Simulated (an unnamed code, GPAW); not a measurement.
## A script for VAg3O4 (GLLB-SC)

These are simulated results from GPAW 26.7.0, not measurements. The cell began as a measured structure and was relaxed with r2SCAN in plane waves (unnamed code). All runs are without spin polarisation, and a magnetic state may lie lower.

It is tetragonal, I-42m (No. 121); a = 4.974 Å, c = 9.808 Å in the conventional setting, 15.17 Å³ an atom. V is surrounded by 4 O at 1.72 Å; Ag is surrounded by 4 O at 2.33 Å; Ag is surrounded by 4 O at 2.31 Å; O is surrounded by 1 V at 1.72 Å and 3 Ag at 2.31–2.33 Å.

GLLB-SC is a model potential. Its fundamental gap is the Kohn-Sham gap plus a derivative discontinuity, which the script evaluates at the band edges among the listed k points. Its total energy isn't variational and serves nothing here.

run.py reads:

```python
import json
from ase import Atoms
from gpaw import GPAW, PW, FermiDirac

atoms = Atoms(['V', 'Ag', 'Ag', 'Ag', 'O', 'O', 'O', 'O'],
              cell=[[-2.4871187, 2.4871187, 4.90375195], [2.4871187, -2.4871187, 4.90375195], [2.4871187, 2.4871187, -4.90375195]],
              scaled_positions=[[0.0, 0.0, 0.0], [0.5, 0.5, 0.0], [0.25, 0.75, 0.5], [0.75, 0.25, 0.5], [0.099185598, 0.698544107, 0.0], [0.301455893, 0.301455893, 0.400641491], [0.698544107, 0.099185598, 0.0], [0.900814402, 0.900814402, 0.599358509]],
              pbc=True)
calc = GPAW(mode=PW(400), xc='GLLBSC', kpts={'size': (6, 6, 6), 'gamma': True},
            occupations=FermiDirac(0.02), maxiter=100, legacy_gpaw=True, txt='gpaw.txt')
atoms.calc = calc
res = {'energy': atoms.get_potential_energy(force_consistent=True)}
res['electrons'] = calc.get_number_of_electrons()
res['k'] = calc.get_ibz_k_points().tolist()
res['levels'] = [calc.get_eigenvalues(kpt=i).tolist() for i in range(len(res['k']))]
points = [[0.0, 0.0, 0.0], [0.0, 0.0, 0.5], [0.25, 0.25, 0.25], [0.0, 0.5, 0.0], [0.5, 0.5, -0.5], [0.31431, 0.68569, -0.31431], [-0.31431, 0.31431, 0.31431], [-0.128619, 0.128619, 0.5], [0.5, 0.5, -0.128619], [0.229167, -0.229167, 0.229167]]
bands = calc.fixed_density(kpts=points, symmetry='off', nbands=round(res['electrons']) // 2 + 6, convergence={'bands': -2}, txt='bands.txt')
res['points'] = [bands.get_eigenvalues(kpt=i).tolist() for i in range(len(points))]
homo, lumo = bands.get_homo_lumo()
potential = calc.hamiltonian.xc.response.calculate_discontinuity_potential(homo, lumo)
res['discontinuity'] = bands.hamiltonian.xc.response.calculate_discontinuity(potential)
json.dump(res, open('results.json', 'w'))
print('free energy (eV):', round(res['energy'], 5))
```

Command: `python run.py`.

The log gpaw.txt, trimmed of paths, versions and times, then the last line on the terminal. An iter line gives the energy in eV and the logarithms of the changes of orbitals (plane waves alone) and density (c: converged):

```
___ ___ ___ _ _ _
 |   |   |_  | | | |

 | | | | | . | | | |

 |__ |  _|___|_____|  26.7.0
 |___|_|

Input parameters:
  kpts: {gamma: True,
         size: (6, 6, 6)}
  maxiter: 100
  mode: {ecut: 400.0,
         name: pw}
  occupations: {fixmagmom: False,
                name: fermi-dirac,
                width: 0.02}
  xc: GLLBSC

System changes: positions, numbers, cell, pbc, initial_charges, initial_magmoms

Initialize ...

species:
  V:
    name:    Vanadium
    Z:       23.0
    valence: 13
    core:    10
    charge:  0.0  # [|e|]
    compensation charges:
      type: gauss
      rc: 0.37  # [Å]
      lmax: 2
    cutoffs:
      filter: 2.14  # [Å]
      core: 0.96  # [Å]
    projectors
    | kind |    occ | energy [eV] | rcut [Å] |

    |------|--------|-------------|----------|

    |   3s |  2.000 |     -72.418 |    1.254 |

    |   4s |  2.000 |      -6.895 |    1.254 |

    |   3p |  6.000 |     -46.043 |    1.281 |

    |   4p |  0.000 |      -3.284 |    1.281 |

    |   3d |  3.000 |      -6.729 |    1.169 |

    |    d |        |      20.482 |    1.169 |

    Using partial waves for V as LCAO basis

  Ag:
    name:    Silver
    Z:       47.0
    valence: 17
    core:    30
    charge:  0.0  # [|e|]
    compensation charges:
      type: gauss
      rc: 0.40  # [Å]
      lmax: 2
    cutoffs:
      filter: 2.35  # [Å]
      core: 2.19  # [Å]
    projectors
    | kind |    occ | energy [eV] | rcut [Å] |

    |------|--------|-------------|----------|

    |   5s |  1.000 |      -6.187 |    1.286 |

    |   4p |  6.000 |     -60.965 |    1.328 |

    |   5p |  0.000 |      -1.933 |    1.328 |

    |   4d | 10.000 |      -9.899 |    1.180 |

    |    s |        |      21.024 |    1.286 |

    |    d |        |      17.313 |    1.180 |

    Using partial waves for Ag as LCAO basis

  O:
    name:    Oxygen
    Z:       8.0
    valence: 6
    core:    2
    charge:  0.0  # [|e|]
    compensation charges:
      type: gauss
      rc: 0.21  # [Å]
      lmax: 2
    cutoffs:
      filter: 1.17  # [Å]
      core: 0.83  # [Å]
    projectors
    | kind |    occ | energy [eV] | rcut [Å] |

    |------|--------|-------------|----------|

    |   2s |  2.000 |     -28.986 |    0.688 |

    |   2p |  4.000 |     -13.358 |    0.598 |

    |    s |        |      -1.774 |    0.688 |

    |    p |        |      13.853 |    0.598 |

    |    d |        |       0.000 |    0.619 |

    Using partial waves for O as LCAO basis

Reference energy: -467512.747796  # eV

Spin-paired calculation

Convergence criteria:
 Maximum [total energy] change in last 3 cyles: 0.0005 eV / valence electron
 Maximum integral of absolute [dens]ity change: 0.0001 electrons / valence electron
 Maximum integral of absolute [eigenst]ate change: 4e-08 eV^2 / valence electron
 Maximum number of scf [iter]ations: 100
 (Square brackets indicate name in SCF output, whereas a 'c' in
 the SCF output indicates the quantity has converged.)

Symmetries present (total): 8

  ( 1  0  0)  ( 1  0  0)  ( 0  1  0)  ( 0  1  0)  ( 0  0  1)  ( 0  0  1)
  ( 0  1  0)  ( 0  1  0)  ( 1  0  0)  ( 1  0  0)  (-1 -1 -1)  (-1 -1 -1)
  ( 0  0  1)  (-1 -1 -1)  ( 0  0  1)  (-1 -1 -1)  ( 1  0  0)  ( 0  1  0)
[... 6 lines left out ...]
30 k-points in the irreducible part of the Brillouin zone
       k-points in crystal coordinates                weights
   0:     0.00000000    0.00000000    0.00000000          1/216
   1:     0.16666667   -0.16666667    0.00000000          4/216
   2:     0.16666667   -0.16666667    0.16666667          4/216
   3:     0.16666667    0.00000000    0.00000000          8/216
   4:     0.16666667    0.16666667   -0.16666667          2/216
   5:     0.33333333   -0.33333333    0.00000000          4/216
   6:     0.33333333   -0.33333333    0.16666667          8/216
   7:     0.33333333   -0.33333333    0.33333333          4/216
   8:     0.33333333   -0.16666667    0.00000000         16/216
   9:     0.33333333   -0.16666667    0.16666667          8/216
          ...
  29:     0.50000000    0.50000000    0.50000000          1/216

Wave functions: Plane wave expansion
  Cutoff energy: 400.000 eV
  Number of coefficients (min, max): 2179, 2224
  Pulay-stress correction: 0.000000 eV/Ang^3 (de/decut=0.000000)
  Using FFTW library
  ScaLapack parameters: grid=1x1, blocksize=None
  Wavefunction extrapolation:
    Improved wavefunction reuse through dual PAW basis

Occupation numbers: Fermi-Dirac:
  width: 0.0200  # eV

Eigensolver
   Davidson(niter=2)

Densities:
  Coarse grid: 28*28*28 grid
  Fine grid: 56*56*56 grid
  Total Charge: 0.000000

Density mixing:
  Method: separate
  Backend: msr1
  Linear mixing parameter: 0.05
  old densities: 10
  Width of damping distribution: 1.1
  Damping of long wavelength oscillations: 20

Hamiltonian:
  XC and Coulomb potentials evaluated on a 56*56*56 grid
  Using the GLLBSC Exchange-Correlation functional
  External potential:
    NoExternalPotential

XC parameters: GLLBSC functional being used consists of
  -----------------------------------------------------------------------
  | Weight | Module     | Description                                   |

  -----------------------------------------------------------------------
  |  1.000 | SCREENING  | GGA_X_PBE_SOL with 2 nearest neighbor stencil |

  |  1.000 | RESPONSE   | eps=0.0500 eV                                 |

  |  1.000 | XC         | GGA_C_PBE_SOL with 2 nearest neighbor stencil |

  -----------------------------------------------------------------------

Total number of cores used: 1

Number of atoms: 8
Number of atomic orbitals: 65
Number of bands in calculation: 57
Number of valence electrons: 88
Bands to converge: occupied

... initialized

Initializing position-dependent things.

Density initialized from atomic densities
Creating initial wave functions:
  57 bands from LCAO basis set
Positions:
   0 V      0.000000    0.000000    0.000000    ( 0.0000,  0.0000,  0.0000)
   1 Ag     0.000000    0.000000    4.903752    ( 0.0000,  0.0000,  0.0000)
   2 Ag     2.487119    0.000000    2.451876    ( 0.0000,  0.0000,  0.0000)
   3 Ag     0.000000    2.487119    2.451876    ( 0.0000,  0.0000,  0.0000)
   4 O      1.490676   -1.490676    3.911869    ( 0.0000,  0.0000,  0.0000)
   5 O      0.996443    0.996443    0.991883    ( 0.0000,  0.0000,  0.0000)
   6 O     -1.490676    1.490676    3.911869    ( 0.0000,  0.0000,  0.0000)
   7 O      1.490676    1.490676    5.895635    ( 0.0000,  0.0000,  0.0000)

Unit cell:
           periodic     x           y           z      points  spacing
  1. axis:    yes   -2.487119    2.487119    4.903752    28     0.1584
  2. axis:    yes    2.487119   -2.487119    4.903752    28     0.1584
  3. axis:    yes    2.487119    2.487119   -4.903752    28     0.1256

  Lengths:   6.034758   6.034758   6.034758
  Angles:  131.322292 131.322292  71.301522

Effective grid spacing dv^(1/3) = 0.1768

iter:   1   -59.344970
iter:   2   -49.322072   -0.74  -1.12
iter:   3   -45.883996   -1.02  -1.21
iter:   4   -42.064746   -1.10  -1.42
iter:   5   -41.848076   -2.35  -1.72
iter:   6   -40.537273   -1.89  -1.80
iter:   7   -41.112069   -2.50  -2.38
iter:   8   -40.759712   -3.29  -2.30
iter:   9   -40.766312   -3.79  -2.59
iter:  10   -40.867110   -3.57  -2.70
iter:  11   -40.838070   -4.83  -3.16
iter:  12   -40.813006   -4.67  -3.03
iter:  13   -40.819729c  -5.91  -3.95
iter:  14   -40.819506c  -5.78  -3.87
iter:  15   -40.819076c  -6.44  -4.03c
iter:  16   -40.817144c  -6.68  -3.98
iter:  17   -40.815823c  -6.91  -4.40c
iter:  18   -40.816124c  -7.86c -4.64c

Converged after 18 iterations.

Energy contributions relative to reference atoms: (reference = -467512.747796)

Kinetic:        +51.423932
Potential:      -46.917875
External:        +0.000000
XC:             -44.533852
Entropy (-ST):   -0.000000
Local:           -0.788329
SIC:             +0.000000
--------------------------
Free energy:    -40.816124
Extrapolated:   -40.816124

GLLBSC response reference energy: 1.21291 eV (from HOMO)

Showing only first 2 kpts
 Kpt  Band  Eigenvalues  Occupancy
  0    42      0.40355    2.00000
  0    43      0.95863    2.00000
  0    44      2.44565    0.00000
  0    45      4.02246    0.00000

  1    42      0.53152    2.00000
  1    43      1.02801    2.00000
  1    44      2.88755    0.00000
  1    45      4.20370    0.00000

Fermi level: 1.76875

Gap: 1.233 eV
Transition (v -> c):
  (s=0, k=9, n=43, [0.33, -0.17, 0.17]) -> (s=0, k=0, n=44, [0.00, 0.00, 0.00])
Direct/indirect transitions are different
Direct gap: 1.487 eV
Transition at: (s=0, k=0, n=43, [0.00, 0.00, 0.00])

free energy (eV): -40.81612
```

The gap in the log is over the mesh alone; results.json adds the listed points. GLLB-SC gives a gap of 1.83 eV (1.207 eV Kohn-Sham over the listed points plus 0.627 eV discontinuity). On the same cell, plane-wave PBE (unnamed code, 8×8×8 k points and the special points) gives a gap of 0.53 eV and r2SCAN a gap of 0.86 eV; on shared hosts these took about 53 and 100 core-seconds on the 8-atom cell. Semilocal gaps usually lie below measured ones.

The runs are scalar-relativistic, without spin-orbit coupling.
